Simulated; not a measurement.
# VO2 under changes of volume

One of the cells (11.418 Å³/atom); the others are scaled copies at fixed shape and fractional positions:

```
V O
1.0
     6.01500   -1.84650    0.00000
     6.01500    1.84650    0.00000
    -1.78036    0.00000    6.16820
V O
4 8
Cartesian
  -0.0673 0.0000 4.3177
  10.3170 0.0000 1.8505
  1.8563 0.0000 1.6963
  8.3934 0.0000 4.4719
  2.0356 0.0000 3.8675
  8.2141 0.0000 2.3007
  0.0729 0.0000 2.4981
  10.1767 0.0000 3.6701
  1.6321 0.0000 0.0555
  8.6176 0.0000 6.1127
  3.8243 0.0000 1.6716
  6.4254 0.0000 4.4966
```

```yaml
Program: an electronic-structure code
Functional: revPBE
Dispersion: D3(BJ)
Potentials_or_basis: built-in PAW
Cutoff: "420 eV (not typed: the program's choice for these potentials)"
k_mesh: 8 × 8 × 5
Occupations: fermi-dirac, width 0.05 eV
Spin: collinear spin, ferromagnetic start
Starting_moments: "[2.0, 2.0, 2.0, 2.0, 0.0, 0.0, 0.0, 0.0, 0.0, 0.0, 0.0, 0.0] μB"
```

```csv
volume (Å³/atom),energy over the lowest point (meV/atom),pressure (GPa),largest force (eV/Å)
10.733,?,?,?
10.961,17.12,10.9,3.674
11.190,5.22,5.9,3.416
11.418,0.00,1.5,3.175
11.646,0.74,-2.5,2.950
11.875,6.86,-6.0,2.739
12.103,17.78,-9.2,2.542
```

Problem. What does the run at 10.733 Å³/atom give?

Solution. Energy over the lowest point 36.37 meV/atom; pressure 16.3 GPa; largest force 3.950 eV/Å.

Worked out: A Birch-Murnaghan fit of order 3 (a polynomial in V^(-2/3)) to the other rows has its minimum at 11.50 Å³/atom with B0 = V·E''(V) = 203 GPa and B' = 4.4 at fixed shape and positions, which overstates the stiffness. It gives 36.36 meV/atom at 10.733 Å³/atom, against the run's 36.37, and -dE/dV = 16.3 GPa, against 16.3.

Energies are extrapolated to zero smearing.

Caveats: pairwise dispersion overbinds metals, which lowers pressure and volume; the PAW data sets come from PBE, with cores solved anew for the run's functional, which leaves a small shift of forces and pressure; forces of over 1 eV/Å show positions far from the minimum, so gaps and moduli don't describe the material at rest.

Run times: 7 timed runs behind this (revPBE+D3(BJ) single point; inputs of 12 atoms) needed 2 to 2.4 min of wall time each (median 2.1 min), on 2 threads of Arm Neoverse V1. Launch command: `dft run input.yaml --threads 2 --pin off --max-ram 5120MiB --backend cpu --events-out ev --progress --plain --runs-dir out`. The hosts were shared, and the program was a development build.
